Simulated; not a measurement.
**AlGaN2: energy along a strain**

AlGaN2, P3m1, a = 3.145 Å, c = 5.097 Å (as given, not relaxed at this level: -5.0 GPa, forces to 0.18 eV/Å). The structure is a Materials Project entry; whether it is the stable form wasn't checked. The program: LDA, PAW, 420 eV, Γ-centred 12×12×6 mesh on 4 atoms, Gaussian smearing 0.05 eV; no spin polarisation. Cell vectors (Å): 3.145 0.000 0.000; -1.573 2.724 0.000; 0.000 0.000 5.097. The cell is strained by x per cent times the pattern (0 1 0 0 0 0) in the order xx yy zz yz xz xy (engineering shears), with fractional coordinates held. y is the free energy over the start, V0 = 10.917 Å³/atom. Points with a strain past 8.5 % were computed too (3) and aren't used here.

| x (%) | y (meV/atom) |
| --- | --- |
| -7.50 | ? |
| -5.00 | 22.89 |
| -2.50 | 0.82 |
| 0.00 | 0.00 |
| 2.50 | 16.98 |
| 5.00 | 48.72 |
| 7.50 | 92.67 |

Problem. Fit y = c1 x + c2 x² + c3 x³ to the other rows, get the stiffness along the pattern, and predict the missing energy.

Solution. Least squares on the rows shown. y = 3.3945 x + 1.4333 x² − 0.031875 x³. The clamped-ion stiffness p·C·p = 2 × 14.33 eV × 160.2 / 10.917 Å³ = 421 GPa, which is C22 in these axes (second derivative at the start, which stands under stress). At x = -7.50 the fit asked for gives 68.61 meV/atom. The run gave 70.36 meV/atom, so the fit is 1.75 meV/atom too low, 1.9 % of the span of the series, against an rms of 0.09 meV/atom on the fitted rows. The row lies outside the fitted range. With a term in x⁴ added, a fit to the same known rows predicts 70.13 meV/atom, so most of the miss is curvature that the known rows already hold.

Run times: 10 of the runs behind this (LDA single point; inputs of 4 atoms) took 1.8 to 16 s of wall time each (median 13 s), on 1 to 2 threads of Intel Xeon 6975P-C (Granite Rapids) or Intel Xeon Platinum 8488C (Sapphire Rapids). Launch command of the longest: `dft run input.yaml --threads 1 --pin off --max-ram 2560MiB --backend cpu --events-out ev --progress --plain --runs-dir out`. The hosts were shared, and the program was a development build.
